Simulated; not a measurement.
SiC (Moissanite): the effect of functional

SiC (Moissanite):

```
CELL_PARAMETERS angstrom
3.11648 0.00000 0.00000
-1.55824 2.69895 0.00000
0.00000 0.00000 5.11443
ATOMIC_POSITIONS crystal
Si 0.66667 0.33333 0.50000
Si 0.33333 0.66667 0.00000
C 0.66667 0.33333 0.88500
C 0.33333 0.66667 0.38500
```

The cell isn't the ideal one: volume scaled by 1.04.

Alike in all runs:

| Quantity | Value |
| --- | --- |
| Program | unnamed code |
| Task | single point |
| Potentials or basis | all-electron LAPW, scalar-relativistic |
| Basis error allowed | 0.002 eV/atom |
| k mesh | 10 × 10 × 5 |
| Occupations | fermi-dirac, width 0.05 eV |
| Spin | no spin polarisation |

| functional | cutoff | gap on the mesh (eV) | pressure (GPa) | largest force (eV/Å) |
| --- | --- | --- | --- | --- |
| LDA | 317 eV (chosen from the basis error) | 2.42 | -11.7 | 0.67 |
| PBEsol | 316 eV (chosen from the basis error) | ? | ? | ? |
| r2SCAN | 316 eV (chosen from the basis error) | 2.91 | -8.0 | 0.71 |

Question: What does the run with functional PBEsol give?

Answer: gap on the mesh 2.39 eV; pressure -7.9 GPa; largest force 0.69 eV/Å.

Caveats: an odd mesh through Γ misses points on the zone boundary, where band edges often lie.

Wall times with 4 atoms in the input: PBEsol single point, 3.1 s; LDA single point, 3.2 s; r2SCAN single point, 3.5 s. They ran on 2 threads of AMD EPYC 9R45 (Zen 5). The times give a sense of scale, and aren't a controlled comparison. The hosts were shared with other jobs. The program was a development build.
